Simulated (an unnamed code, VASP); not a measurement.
This is a calculation of HfO2 for VASP 6.6.1.

Contents of INCAR:

```
SYSTEM = HfO2
PREC     = Accurate       ! precision mode
ENCUT    = 600            ! plane-wave cutoff, eV
EDIFF    = 1E-7           ! SCF threshold, eV
ISMEAR   = -1             ! smearing method
SIGMA    = 0.05           ! smearing width, eV
LREAL    = .False.        ! projectors in reciprocal space
LASPH    = .True.         ! aspherical terms in the spheres
NELM     = 60             ! most SCF steps
ALGO     = Fast           ! electronic algorithm
ISIF     = 3              ! what is computed and relaxed
LWAVE    = .False.        ! write WAVECAR
LCHARG   = .False.        ! write CHGCAR
GGA      = B5             ! functional
ALDAX    = 1.0          
AGGAX    = 1.0          
AGGAC    = 1.0          
ALDAC    = 0.0          
IVDW     = 12             ! dispersion correction
VDW_S6   = 1.0          
VDW_S8   = 2.6996       
VDW_A1   = 0.4298       
VDW_A2   = 4.2359       
IBRION   = 2              ! ionic algorithm
NSW      = 40             ! ionic steps
EDIFFG   = -0.02          ! ionic threshold
```

The input KPOINTS:

```
regular mesh
0
Gamma
  6 6 8
  0 0 0
```

The input POSCAR:

```
HfO2
1.0
    4.8135329900      0.0000000000      0.0000000000
    0.0000000000      4.8135329900      0.0000000000
    0.0000000000      0.0000000000      3.2054154100
Hf O
2 4
Direct
    0.5000000000      0.5000000000      0.5000000000
    0.0000000000      0.0000000000      0.0000000000
    0.8050448800      0.1949551200      0.5000000000
    0.6949551200      0.6949551200      0.0000000000
    0.3050448800      0.3050448800      0.0000000000
    0.1949551200      0.8050448800      0.5000000000
```

Potentials or basis: VASP PAW PBE potentials, release 64 (Hf_pv, O).

Launch:

```sh
$ cat potpaw_PBE.64/Hf_pv/POTCAR potpaw_PBE.64/O/POTCAR > POTCAR
$ mpirun -np 1 vasp_std > vasp.out
```

Q: Translate it to the unnamed code. Potentials there: unnamed-code PAW.

A: As run (the cutoff follows the program's own potentials):

Contents of input.yaml:

```yaml
crystal:
  lattice:
    - [4.81353299, 0.0, 0.0]
    - [0.0, 4.81353299, 0.0]
    - [0.0, 0.0, 3.20541541]
  atoms:
    - { symbol: Hf, position: [0.5, 0.5, 0.5] }
    - { symbol: Hf, position: [0.0, 0.0, 0.0] }
    - { symbol: O, position: [0.80504488, 0.19495512, 0.5] }
    - { symbol: O, position: [0.69495512, 0.69495512, 0.0] }
    - { symbol: O, position: [0.30504488, 0.30504488, 0.0] }
    - { symbol: O, position: [0.19495512, 0.80504488, 0.5] }
hamiltonian:
  xc: blyp
  pseudopotentials: { kind: paw }
  dispersion: d3bj
kpoints:
  mp_grid: { grid: [6, 6, 8] }
scf:
  occupations: { method: fermi_dirac, width: 0.05 }
output:
  forces: true
  stress: true
  eigenvalues: true
relax:
  f_tol: 0.01
  max_steps: 40
  cell: { stress_tol: 0.05 }
```

Potentials or basis: unnamed-code PAW.

Command:

```console
$ dft run input.yaml --threads 2 --pin off --max-ram 5632MiB --backend cpu --events-out ev --progress --plain --runs-dir out
```

Both were run:

|  | VASP | unnamed code | unnamed code less VASP |
| --- | --- | --- | --- |
| gap on the k mesh at the Fermi level, each at its own relaxed structure (eV) | 3.92 | 3.92 | -0.003 |
| relaxed volume (Å³/atom) | 12.64 | 12.77 | +0.129 |
| relaxed cell length with the largest relative difference (Å) | 4.848 | 4.865 | +0.0176 |
| energy change over the relaxation (meV/atom) | -4 | -9 | -4.8 |

The two sets of potentials don't hold the same shells in valence.

Caveats: spin-orbit coupling is left out, which moves the levels of the heavy elements; the PAW data sets were made with another functional, which shifts forces and pressure a little (VASP); the plane-wave basis is chosen anew once the cell has moved, so the energies of steps on either side of that aren't comparable (unnamed code); the pressure holds a Pulay correction of +0.9 GPa for the finite cutoff (unnamed code); the PAW data sets come from PBE, with cores solved anew for the run's functional, which leaves a small shift of forces and pressure (unnamed code). A k mesh can miss the band edges. As with any semilocal functional, this BLYP gap is likely too small.

Cost of the runs:

|  | VASP | unnamed code |
| --- | --- | --- |
| wall time | not given | 33 s |
| run on | 1 core | 2 threads |
| processor | Intel Xeon Platinum 8375C (Ice Lake) | Arm Neoverse V2 |
| launch command | `mpirun -np 1 vasp_std > vasp.out` | `dft run input.yaml --threads 2 --pin off --max-ram 5632MiB --backend cpu --events-out ev --progress --plain --runs-dir out` |

Each run was timed once on a shared host, so it is rough. The unnamed code's time covers its whole relaxation, of 7 steps. The unnamed code was a development build. These times show the scale of the cost.
